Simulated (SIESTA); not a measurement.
Crystal: GeSe.

```
Se Ge
1.0
    10.79000    0.00000    0.00000
     0.00000    3.82000    0.00000
     0.00000    0.00000    4.38000
Se Ge
4 4
Direct
  0.14800 0.25000 0.50300
  0.64800 0.25000 0.99700
  0.35200 0.75000 0.00300
  0.85200 0.75000 0.49700
  0.87900 0.25000 0.10600
  0.37900 0.25000 0.39400
  0.62100 0.75000 0.60600
  0.12100 0.75000 0.89400
```

Base run:

| Quantity | Value |
| --- | --- |
| Program | SIESTA 5.4.2 |
| Functional | AM05 |
| Potentials or basis | PseudoDojo 0.4 standard (PBEsol files) |
| Basis | DZP (energy shift 0.003 Ry; two zetas on semicore shells) |
| Grid cutoff | 800 Ry |
| Energy shift | 0.003 Ry |
| k mesh | 3 × 7 × 6 |
| Occupations | fermi-dirac, width 0.05 eV |
| Spin | no spin polarisation |

Its results: band gap on the k mesh 0.66 eV, indirect (least direct gap 0.72 eV); pressure 2.3 GPa; largest force 0.579 eV/Å.

**Question.** The run is repeated on the same cell with these changes: functional from AM05 to vdW-DF-cx; potentials or basis from PseudoDojo 0.4 standard (PBEsol files) to PseudoDojo 0.4 standard (PBE files). What comes out?

**Answer.** Band gap on the k mesh 0.70 eV, indirect (least direct gap 0.76 eV); pressure 3.4 GPa; largest force 0.694 eV/Å.

Caveats: the potentials were made for another functional, which shifts forces and pressure; the basis of atomic orbitals isn't converged, which shifts pressures, moduli and gaps.

Wall times with 8 atoms in the input: AM05 band structure, 2.8 min; vdW-DF-cx band structure, 4.5 min. They ran on one thread of Intel Xeon 6975P-C (Granite Rapids). Launch command of the longer: `siesta < GeSe.fdf > GeSe.out 2>&1`. Each time covers all that its run computed. The hosts were shared, so the times are rough.
